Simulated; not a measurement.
Independent-particle absorption of SnS$_{2}$ (I-42d, a = 6.132 Å, b = 6.132 Å, c = 9.863 Å, α = 90.00°, β = 90.00°, γ = 90.00°), no local fields or excitons, 0.1 eV broadening. Method: DFT PBE, scalar-relativistic, plane waves, PAW.

Cutoff 420 eV; k points 6×6×6 on the computed 6-atom cell (Γ-centred); Gaussian smearing, width 0.02 eV; no spin polarisation. The spectrum is summed on a 9×9×9 mesh.

```xyz
6
Lattice="-3.0659 3.0659 4.9315 3.0659 -3.0659 4.9315 3.0659 3.0659 -4.9315" Properties=species:S:1:pos:R:3 pbc="T T T"
Sn    0.0000    3.0659    2.4658
Sn    0.0000    0.0000    0.0000
S     1.6319    1.5329    6.1644
S     4.5988    1.4339   -1.2329
S     1.4339    1.5329    1.2329
S    -1.5329    1.6319    3.6986
```

photon energy (eV), ε2,xx and a bar:
```
      0.0       0.00
      0.4       0.00
      0.8       0.00
      1.0       0.00
      1.4       0.00
      1.8       0.00
      2.2       0.68 ##
      2.4       1.81 #####
      2.8       4.98 ##############
      3.2       4.20 ############
      3.6       3.34 ##########
      3.8       4.64 #############
      4.2       9.22 ##########################
      4.6       5.89 #################
      5.0      10.51 ##############################
      5.4       7.69 ######################
      5.6       8.62 #########################
      6.0       6.83 ###################
      6.4       7.12 ####################
      6.8       6.21 ##################
      7.0       5.76 ################
      7.4       4.01 ###########
      7.8       3.96 ###########
      8.2       3.90 ###########
      8.6       3.51 ##########
      8.8       3.27 #########
      9.2       3.01 #########
      9.6       2.42 #######
     10.0       1.97 ######
     10.2       1.72 #####
     10.6       1.64 #####
     11.0       1.69 #####
     11.4       1.36 ####
     11.6       1.19 ###
     12.0       1.20 ###
     12.4       1.04 ###
```

The strongest peak lies near 5.0 eV. ε∞ (xx, yy, zz) = 6.4, 6.4, 5.9.

This form isn't the usual stable structure of the compound.

Cost: 1 run of about 7.3 core-minutes, on Intel Xeon Processor @ 2.70GHz (shared hosts).